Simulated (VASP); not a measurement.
A run of VASP 6.6.1 is set up as follows.

The input INCAR:

```
SYSTEM = TaRu
PREC     = Accurate       ! precision mode
ENCUT    = 520            ! plane-wave cutoff, eV
EDIFF    = 1E-6           ! SCF threshold, eV
ISMEAR   = 0              ! smearing method
SIGMA    = 0.15           ! smearing width, eV
LREAL    = .False.        ! projectors in reciprocal space
LASPH    = .True.         ! aspherical terms in the spheres
NELM     = 100            ! most SCF steps
ALGO     = Fast           ! electronic algorithm
ISIF     = 2              ! what is computed and relaxed
LWAVE    = .False.        ! write WAVECAR
LCHARG   = .False.        ! write CHGCAR
GGA      = PE             ! functional
NBANDS   = 20             ! bands
```

Contents of KPOINTS:

```
regular mesh
0
Gamma
  16 16 14
  0 0 0
```

Contents of POSCAR:

```
TaRu
1.0
    3.0530000000      0.0000000000      0.0000000000
    0.0000000000      3.0530000000      0.0000000000
    0.0000000000      0.0000000000      3.3890000000
Ta Ru
1 1
Direct
    0.5000000000      0.5000000000      0.6106521098
    0.0000000000      0.0000000000      0.0000000000
```

Potentials or basis: VASP PAW PBE potentials, release 64 (Ta_pv, Ru_pv).

Command:

```sh
$ cat potpaw_PBE.64/Ta_pv/POTCAR potpaw_PBE.64/Ru_pv/POTCAR > POTCAR
$ mpirun -np 1 vasp_std > vasp.out
```

What does it give for the band gap on the k mesh?

None (metal or under the smearing width).

Predict the pressure.

15.6 GPa.

Stress tensor (GPa, compression positive):
```
16.43  0.00  0.00
 0.00 16.43  0.00
 0.00  0.00 13.82
```

Caveat: so large a pressure means that the cell lies far from this level's equilibrium, or that cutoff or potentials fall short; forces of over 1 eV/Å show positions far from the minimum, so gaps and moduli don't describe the material at rest. The run has no spin-orbit coupling, so splittings on Ta are missing.

The PBE single point behind this (2 atoms in its input) took 75 s of wall time on one MPI rank of Intel Xeon 6975P-C (Granite Rapids). The host was shared with other jobs.
